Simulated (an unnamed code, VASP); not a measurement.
## ScAl: VASP beside the unnamed code

Contents of POSCAR:

```
ScAl
1.0
    3.3703489700      0.0000000000      0.0000000000
    0.0000000000      3.3703489700      0.0000000000
    0.0000000000      0.0000000000      3.3703489700
Sc Al
1 1
Direct
    0.5000000000      0.5000000000      0.5000000000
    0.0000000000      0.0000000000      0.0000000000
```

The input INCAR.step1:

```
ALGO = Normal
EDIFF = 1E-4
ENCUT = 600
GGA = PE
ISMEAR = 0
LASPH = True
LCHARG = False
LREAL = False
LWAVE = True
NELM = 80
PREC = Accurate
SIGMA = 0.1
```

The input INCAR.step2:

```
ALGO = Normal
EDIFF = 1E-7
EDIFFG = -0.01
ENCUT = 600
IBRION = 2
ISIF = 3
ISMEAR = 0
ISTART = 1
LASPH = True
LCHARG = False
LMIXTAU = True
LREAL = False
LWAVE = False
METAGGA = R2SCAN
NELM = 80
NSW = 80
PREC = Accurate
SIGMA = 0.1
```

Contents of KPOINTS:

```
k-points
0
Gamma
  1 1 1
```

Input for the unnamed code:

```yaml
crystal:
  lattice:
    - [3.37034897, 0.0, 0.0]
    - [0.0, 3.37034897, 0.0]
    - [0.0, 0.0, 3.37034897]
  atoms:
    - { symbol: Sc, position: [0.5, 0.5, 0.5] }
    - { symbol: Al, position: [0.0, 0.0, 0.0] }
basis:
  ecutwfc: 500
kpoints:
  mp_grid: { grid: [1, 1, 1] }
hamiltonian:
  xc: r2scan
scf:
  occupations: { method: gaussian, width: 0.1 }
output:
  forces: true
  stress: true
  eigenvalues: true
relax:
  adjacent_minimum: "off"
  f_tol: 0.01
  max_steps: 60
  cell: { stress_tol: 0.05 }
```

Alike in both runs: task relaxation of cell and atoms; functional r2SCAN; k mesh 1 × 1 × 1; occupations gaussian, width 0.1 eV; no spin polarisation.

|  | VASP | unnamed code |
| --- | --- | --- |
| version | VASP 6.6.1 | unnamed code |
| potentials or method | VASP PAW PBE potentials, release 64 (Sc_sv, Al) | scalar-relativistic, plane waves, PAW |
| plane-wave cutoff (eV) | 600 | 500 |
| valence electrons in the cell | 14 | 14 |

```csv
,VASP,unnamed code,unnamed code less VASP
"gap on the k mesh at the Fermi level, each at its own relaxed structure (eV)",7.27,7.19,-0.081
relaxed volume (Å³/atom),12.86,12.90,+0.040
relaxed cell length with the largest relative difference (Å),2.951,2.955,+0.0030
energy change over the relaxation (meV/atom),-859,-845,+14.0
```

Caveats: the k mesh is coarse (spacing up to 1.86 Å⁻¹), so the values aren't converged; the volume moved by over 15 % (VASP); the PAW data sets were made with another functional, which shifts forces and pressure a little (VASP); an odd mesh through Γ misses points on the zone boundary, where band edges often lie. r2SCAN opens gaps a little over a GGA but as a rule still falls short of measured ones.

Cost of the runs:

|  | VASP | unnamed code |
| --- | --- | --- |
| wall time | not given | 14 s |
| run on | 1 core | 1 thread |
| processor | Intel Xeon Platinum 8488C (Sapphire Rapids) | Intel Xeon at 2.5 GHz (Skylake/Cascade Lake) |
| launch command | `mpirun -np 1 vasp_gam > vasp.out` | `dft run input.yaml --threads 1 --pin off --max-ram 2560MiB --backend cpu --events-out ev --progress --plain --runs-dir out` |

Each time is that of a single run on a shared host, so it is rough. The unnamed code's time covers its whole relaxation, of 7 steps. The unnamed code was a development build.
